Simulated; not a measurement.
# GaAs (P6_3mc): electric field gradients with PBE

Aim: the electric field gradients of GaAs with PBE.

Program: an electronic-structure code. These are calculated values, not measurements. Logs are shortened: lines on timing, memory, paths and dates and some standing lists are left out, and cuts for length are marked.

**1. The structure**

Symmetry: P6_3mc, No. 186, hexagonal system. The conventional cell has a = 3.994 Å, b = 3.994 Å, c = 6.586 Å, α = 90.00°, β = 90.00°, γ = 120.00°. As (site symmetry 3m) is surrounded by 4 Ga at 2.45 to 2.46 Å. Ga (site symmetry 3m) is surrounded by 4 As at 2.45 to 2.46 Å.

Measurements of this composition are mostly on another form, of space group No. 216.

**2. Electric field gradients, PBE**

input.yaml

```yaml
crystal:
  lattice:
    - [3.9935904432, 0.0, 0.0]
    - [-1.9967952216, 3.4585507761, 0.0]
    - [0.0, 0.0, 6.58610919]
  atoms:
    - { symbol: As, position: [0.6666666667, 0.3333333333, 0.8740159] }
    - { symbol: As, position: [0.3333333333, 0.6666666667, 0.3740159] }
    - { symbol: Ga, position: [0.6666666667, 0.3333333333, 0.4999841] }
    - { symbol: Ga, position: [0.3333333333, 0.6666666667, 0.9999841] }
kpoints:
  mp_grid: { grid: [8, 8, 4] }
scf:
  occupations: { method: fermi_dirac, width: 0.05 }
hamiltonian:
  xc: pbe
  pseudopotentials: { kind: all_electron, datasets: crystal }
output:
  forces: true
  stress: true
  eigenvalues: true
  efg: {}
  elf: true
  volumetric_format: npy
```

Potentials or basis: all-electron PAW datasets made for the crystal.

Started as:

```
$ dft run input.yaml --threads 2 --pin off --max-ram 6144MiB --backend cpu --events-out ev --progress --plain --runs-dir out
```

Standard output:

```text
Warning: RAYON_NUM_THREADS=2 ignored (pool sized by the plan → 2); use --threads N
hamiltonian.pseudopotentials.datasets: crystal makes datasets for this crystal and solves the spheres of its atoms anew in each pass: cutoff 220.0 eV, the density's 1100.0 eV; for an error of 0.50 meV an atom under PBE, 2.0 meV for the cell; an energy difference from a run of another recipe may be off by several times the error for the cell, under r2SCAN by more, where some 0.1 meV an atom stays at smaller errors; Ga in spheres of 1.376 Å, 13 of its electrons in bands; As in spheres of 1.074 Å, 5 of its electrons in bands, 10 on its site; only band paths and densities of states list, in semicore columns, the levels of the semicore shells that are solved separately: 3d of As
Engine: dft, aarch64-unknown-linux-gnu
Pseudopotentials: kind: all_electron
Pseudopotential: As, paw, valence charge 15, recommended cutoff 220 eV (normal), crystal/all_electron/pbe/scalar/gaussian/As, Koelling and Harmon's equation, gaussian nucleus
Pseudopotential: Ga, paw, valence charge 13, recommended cutoff 220 eV (normal), crystal/all_electron/pbe/scalar/gaussian/Ga, Koelling and Harmon's equation, gaussian nucleus
Functional definition: PBE
  parameter kappa = 0.804
  parameter beta = 0.06672455060314922
  exchange = pbe_x(kappa = kappa, mu = beta*pi^2/3)
  correlation = pbe_c(beta = beta)
Crystal: 4 atoms, lattice volume = 90.968 Å³
Basis set: ecut = 220 eV, 687 PW (Γ), exchange–correlation on 48×48×72 points (8 copies of the dense FFT grid, shifted against one another)
Bands: 22, of which v1, the nominal top of the filled ones, is band 18 counted from 1 (17 counted from 0)
Symmetry: 12 space group operations
Space group: P63mc (ITA 186), of the structure as read, at distance tolerance 4.5e-5 Å
k-points: 30 of 256 (time reversal used)
Non-local potential: As, projectors of the file, l = 0: 1, l = 1: 1
Non-local potential: Ga, projectors of the file, l = 0: 1, l = 1: 1, l = 2: 2
PAW form: soft (Blöchl's): semilocal exchange-correlation on the pseudo side does not see the compensation charge
PAW one-centre angular grid: As, 110 points (default); XC on its mesh's 1827 points in the sphere
PAW one-centre angular grid: Ga, 590 points (default); XC on its mesh's 1917 points in the sphere
Initial density: superposition of atomic densities (neutral atoms: chi_scale 0, normalization atom)
Initial wavefunctions: pseudopotential atomic-orbital guess
Functional: x = pbe(κ = 0.804, μ = 0.2195149727645171), c = pbe(β = 0.06672455060314922)
iter 1 solved again at ethr=3.34e-3 eV; its pass at ethr=1.00e-1 eV (dr2=1.20e0 eV) is discarded
SCF iter   1: F=—  HF=-228848.997902 eV  |F-HF|=—  |Δ(HF+E_count)|=         —  Δρ=3.37e-2  dr2=1.25e0  ethr=3.34e-3  ⟨swp⟩=3.3  Hψ=3537  notcnv=0
preconditioner: auto → Resta (q_TF=auto, 2.338 Å⁻¹)  ε∞=4.0  [insulator: Δε(μ)=0.585 eV  Ē_g=13.427 eV  σ=0.050 eV  W_gap=0.99  n_scr=22 (ndim 8)  ℏωp=23.4 eV  f_vac=0.000  D(μ)=0.00/eV (n_scr^D=0)  ε∞_Penn≈4.0]
SCF iter   2: F=—  HF=-228848.884233 eV  |F-HF|=—  |Δ(HF+E_count)|=   1.14e-1  Δρ=1.91e-2  dr2=3.69e-1  ethr=3.34e-3  ⟨swp⟩=2.1  Hψ=1323  notcnv=0
iter 3 solved again at ethr=4.45e-5 eV; its pass at ethr=1.02e-3 eV (dr2=1.60e-2 eV) is discarded
SCF iter   3: F=—  HF=-228848.868106 eV  |F-HF|=—  |Δ(HF+E_count)|=   1.61e-2  Δρ=4.22e-3  dr2=1.60e-2  ethr=4.45e-5  ⟨swp⟩=2.1  Hψ=2996  notcnv=0  defer=2
SCF iter   4: F=—  HF=-228848.867422 eV  |F-HF|=—  |Δ(HF+E_count)|=   6.85e-4  Δρ=1.81e-3  dr2=4.27e-3  ethr=4.45e-5  ⟨swp⟩=3.0  Hψ=1545  notcnv=0  defer=1
SCF iter   5: F=—  HF=-228848.871584 eV  |F-HF|=—  |Δ(HF+E_count)|=   4.16e-3  Δρ=8.48e-4  dr2=1.04e-3  ethr=1.19e-5  ⟨swp⟩=2.3  Hψ=1260  notcnv=0  defer=1
SCF iter   6: F=—  HF=-228848.872272 eV  |F-HF|=—  |Δ(HF+E_count)|=   6.88e-4  Δρ=4.16e-4  dr2=2.53e-4  ethr=2.88e-6  ⟨swp⟩=3.0  Hψ=1535  notcnv=0  defer=1
SCF iter   7: F=—  HF=-228848.872590 eV  |F-HF|=—  |Δ(HF+E_count)|=   3.18e-4  Δρ=9.58e-5  dr2=1.65e-5  ethr=7.03e-7  ⟨swp⟩=3.1  Hψ=1466  notcnv=0  defer=1
SCF iter   8: F=—  HF=-228848.872619 eV  |F-HF|=—  |Δ(HF+E_count)|=   2.90e-5  Δρ=1.42e-5  dr2=3.57e-7  ethr=4.58e-8  ⟨swp⟩=3.1  Hψ=1549  notcnv=0  defer=1
SCF iter   9: F=-228848.872620 eV  HF=-228848.872620 eV  |F-HF|=1.64e-8  |Δ(HF+E_count)|=   9.56e-7  Δρ=2.82e-6  dr2=1.13e-8  ethr=9.90e-10  ⟨swp⟩=3.7  Hψ=1695  notcnv=0  defer=1
SCF 1 converged in 9 iterations: F = -228848.872612 eV  dr2 = 1.13e-8
  Residual-converged pass: ⟨swp⟩=4.3  Hψ=1900  notcnv=0  max |occ|·‖R‖ = 6.5e-6 eV (tolerance 6.7e-6 eV)  dr2=1.15e-8  dr2_onsite=2.71e-9  max |Δocc| = 2.0e-10
SCF converged after 9 iterations
Free energy (F): -228848.872612 eV
Harris-Foulkes:  -228848.872612 eV  (|F-HF|=1.64e-8)
Internal energy: -228848.872554 eV  (E = F + TS)
E sigma→0 (E₀):  -228848.872583 eV
Entropy (-TS):   -0.000059 eV (-0.015 meV/atom)
Past the cutoff: the bands carry plane waves up to 1.75 times it, of which those up to 1.5 times it add -0.000254 eV an atom, each by itself; the spheres take 0.000438 eV an atom off the energy for waves past 1.75 times it
By the cutoff:   a pressure is off by up to 0.008 GPa (1.2 times the spheres' own share and the shells' term, over an atom's volume, and 0.004 GPa: a bound that held against runs at twice the plane waves)
Past the cutoffs: a stress includes 0.0023 GPa for waves and charges beyond them, in addition to the slope of what the spheres take
In the spheres:  the bands' charges fall short by 5.2e-7 e at most (sound up to 1e-3), those of shells solved beside the bands by 2.0e-7 e (sound up to 5e-4)
Fermi energy:    9.606751 eV
--- Per-component energies (eV) ---
  E_band       = -45.850095
  E_kinetic    = 227.970506
  E_local      = -6472.396557  (includes V_loc(G=0)·N_el)
  E_nonlocal   = -946.736644
  E_hartree    = 3007.896063
  E_xc         = -218.464909
  E_vxc        = -249.398708  (∫ρ·V_xc dr)
  E_paw        = -237533.285728  (= ΣΔE_a)
  E_vpaw       = -17085.372175  (= ΣTr[D̂ρ^β])
  E_ewald      = -5378.146699
  E_smearing   = -0.000059  (= −TS)
  E_closure    = 18464.291414  (closes the sum)
  Σ components = -228848.872612   (vs F -228848.872612, Δ=2.91e-11)
  The terms above E_closure are by the made datasets' own strengths, without shells solved beside the bands.
--- Forces (eV/Å), atoms counted from 1 ---
  atom   1  As    -0.00000000     0.00000000    -0.01404468
  atom   2  As     0.00000000    -0.00000000    -0.01404468
  atom   3  Ga     0.00000000     0.00000000     0.01404410
  atom   4  Ga    -0.00000000    -0.00000000     0.01404410
  max |Σ_I F_I| component: 1.17e-6 eV/Å
--- Stress (GPa, compression-positive) ---
        2.782179       0.000000       0.000000
       -0.000000       2.782179       0.000000
        0.000000       0.000000       2.665452
  P = ⅓ Tr σ = 2.7433 GPa (27.433 kbar)
  It holds what live shells' own plane waves past their cutoff add
--- PAW observables at the nuclei: V_zz in 10²¹ V/m², potentials from the cell's mean, atoms counted from 1 ---
  atom   1  As V_zz =    +1.069023   η = 0.0000   by run symmetry: allowed
            electrostatic potential = -4514.381938 V   contact ρ = 235564.081880 e/Å³
  atom   2  As V_zz =    +1.069023   η = 0.0000   by run symmetry: allowed
            electrostatic potential = -4514.381938 V   contact ρ = 235564.081880 e/Å³
  atom   3  Ga V_zz =    +0.382064   η = 0.0000   by run symmetry: allowed
            electrostatic potential = -4130.637776 V   contact ρ = 187488.310850 e/Å³
  atom   4  Ga V_zz =    +0.382064   η = 0.0000   by run symmetry: allowed
            electrostatic potential = -4130.637776 V   contact ρ = 187488.310850 e/Å³
--- Band table (eV; the first three rows and the last of 30) ---
  k-point 0: bands = ["-5.5963", "-5.5178", "-5.5148", "-5.5148", "-5.5022", "-5.5022", "-5.4475", "-5.4475", "-5.4353", "-5.4353", "-3.4329", "-1.7065", "2.6508", "8.1062", "8.1062", "9.1674", "9.3504", "9.3504", "9.8250", "10.0631", "12.8431"]
  k-point 1: bands = ["-5.5857", "-5.5305", "-5.5133", "-5.5133", "-5.5044", "-5.5044", "-5.4454", "-5.4454", "-5.4368", "-5.4368", "-3.2543", "-2.0856", "3.3845", "7.2215", "8.2513", "8.2513", "9.1156", "9.1156", "10.2578", "11.1067", "13.0767"]
  k-point 2: bands = ["-5.5591", "-5.5591", "-5.5092", "-5.5092", "-5.5092", "-5.5092", "-5.4408", "-5.4408", "-5.4408", "-5.4408", "-2.7545", "-2.7545", "5.0906", "5.0906", "8.6419", "8.6419", "8.6419", "8.6419", "10.7902", "10.7902", "13.6568"]
  k-point 29: bands = ["-5.6100", "-5.6100", "-5.4876", "-5.4876", "-5.4860", "-5.4860", "-5.4467", "-5.4467", "-5.4409", "-5.4409", "-1.1536", "-1.1536", "2.6483", "2.6483", "5.6760", "5.6760", "7.5644", "7.5644", "11.3873", "11.3873", "14.1413"]
```

It took 8.5 s on 2 threads of Arm Neoverse V2, shared host; peak memory 0.75 GiB.

What came out:

```
Free energy            : -228848.8726 eV
Pressure               : 2.7 GPa
Largest force          : 0.014 eV/Å
Band gap on the k mesh : 0.47 eV, direct
```

Forces in eV/Å, atoms in the order of the input:
```
As   0.000  0.000 -0.014
As   0.000  0.000 -0.014
Ga   0.000  0.000  0.014
Ga   0.000  0.000  0.014
```

Stress tensor (GPa, compression positive):
```
2.78 0.00 0.00
0.00 2.78 0.00
0.00 0.00 2.67
```

Levels at points of the mesh, in eV from the valence-band top:
```csv
k point,band 16,band 17,band 18,band 19,band 20,band 21
"(0.00, 0.00, 0.00)",-0.18,0.00,0.00,0.47,0.71,3.49
"(0.00, 0.00, -0.50)",-0.71,-0.71,-0.71,1.44,1.44,4.31
"(0.00, -0.50, 0.00)",-2.71,-2.41,-1.22,1.33,2.30,3.79
"(0.00, -0.50, -0.50)",-2.21,-2.09,-2.09,1.29,1.29,2.93
```

A k mesh can miss the band edges. A hybrid or GW would open this gap; PBE tends to underestimate it.
